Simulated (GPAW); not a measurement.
Here is a GPAW 26.7.0 calculation.

File run.py:

```python
from ase.eos import EquationOfState
from ase.io import Trajectory
from ase.spacegroup import crystal
from ase.units import GPa
from gpaw import GPAW, PW

# As 4c
# B 4a
atoms = crystal(['As', 'B'],
                basis=[[0.25, 0.25, 0.25],
                       [0.0, 0.0, 0.0]],
                spacegroup=216, setting=1,  # F-43m
                cellpar=[4.777, 4.777, 4.777, 90.0, 90.0, 90.0],
                primitive_cell=True)

traj = Trajectory('eos.traj', 'w')
volumes, energies = [], []
for x in [0.94, 0.96, 0.98, 1.0, 1.02, 1.04, 1.06]:
    a = atoms.copy()
    a.set_cell(atoms.cell * x**(1 / 3), scale_atoms=True)
    calc = GPAW(mode=PW(800),
                xc='MGGA_X_TPSS+MGGA_C_TPSS',
                kpts={'size': (8, 8, 8), 'gamma': True},
                occupations={'name': 'fermi-dirac', 'width': 0.05},
                nbands=11,
                convergence={'density': 1e-05, 'energy': 1e-05},
                eigensolver='davidson',
                maxiter=150,
                txt=f'eos-{x:.2f}.txt')
    a.calc = calc
    energies.append(a.get_potential_energy(force_consistent=True))
    volumes.append(a.get_volume())
    p = -a.get_stress()[:3].mean() / GPa
    calc.write(f'eos-{x:.2f}.gpw')
    traj.write(a)
    print(f'{x:.2f} {volumes[-1]:10.4f} A^3 {energies[-1]:14.6f} eV {p:9.3f} GPa', flush=True)

v0, e0, B = EquationOfState(volumes, energies, eos='birchmurnaghan').fit()
print(f'V0 = {v0:.4f} A^3, E0 = {e0:.6f} eV, B0 = {B / GPa:.2f} GPa')
```

Potentials or basis: GPAW PAW data sets (gpaw-data 1.2.1), pw.

Command:

```console
$ OMP_NUM_THREADS=1 python run.py
```

Task: Predict the equilibrium volume.

Result: 13.89 Å³/atom (rough: see the caveat).

Task: Predict the bulk modulus.

Result: 133 GPa (rough).

Energy against volume, from the lowest point:
| volume (Å³/atom) | energy (meV/atom) |
| --- | --- |
| 12.809 | 40.42 |
| 13.081 | 21.86 |
| 13.354 | 9.31 |
| 13.626 | 2.20 |
| 13.899 | 0.00 |
| 14.171 | 2.25 |
| 14.444 | 8.52 |

Caveat: the PAW data sets were made with another functional, which shifts forces and pressure a little.

The TPSS equation of state behind this (2 atoms in its input) took 3.6 min of wall time on one thread of Intel Xeon Platinum 8488C (Sapphire Rapids). The host was shared with other jobs.
